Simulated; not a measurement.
# InHg: single point with PBE

The system is InHg.

```
Hg In
1.0
     1.79600    1.03692    4.35733
    -1.79600    1.03692    4.35733
     0.00000   -2.07384    4.35733
Hg In
1 1
Direct
  0.01401 0.99673 0.98986
  0.50145 0.49550 0.49316
```

The cell isn't the ideal one: atoms moved at random, drawn with an rms of 0.05 Å.

```yaml
Program: an electronic-structure code
Task: single point
Functional: PBE
Potentials_or_basis: built-in PAW
Cutoff: "420 eV (not typed: the program's choice for these potentials)"
k_mesh: 9 × 9 × 9
Occupations: fermi-dirac, width 0.05 eV
Spin: no spin polarisation
```

```yaml
Pressure: 4.5 GPa
Largest_force: 0.238 eV/Å
Band_gap_on_the_k_mesh: none (metal or under the smearing width)
```

Forces on the atoms (eV/Å):
```
Hg  -0.025 -0.027 -0.235
In   0.025  0.027  0.235
```

Stress tensor (GPa, compression positive):
```
 3.90 -0.03  0.02
-0.03  3.97  0.04
 0.02  0.04  5.74
```

Levels at points of the mesh, in eV from the Fermi level:
| k point | band 14 | band 15 | band 16 | band 17 | band 18 | band 19 |
| --- | --- | --- | --- | --- | --- | --- |
| (0.00, 0.00, 0.00) | -7.01 | -7.00 | -0.95 | 0.63 | 6.39 | 6.39 |

It took 16 s on 2 threads of Arm Neoverse V1, with other jobs on the host, peak memory 0.63 GiB.

Spin-orbit coupling is left out, which matters for the levels of Hg.
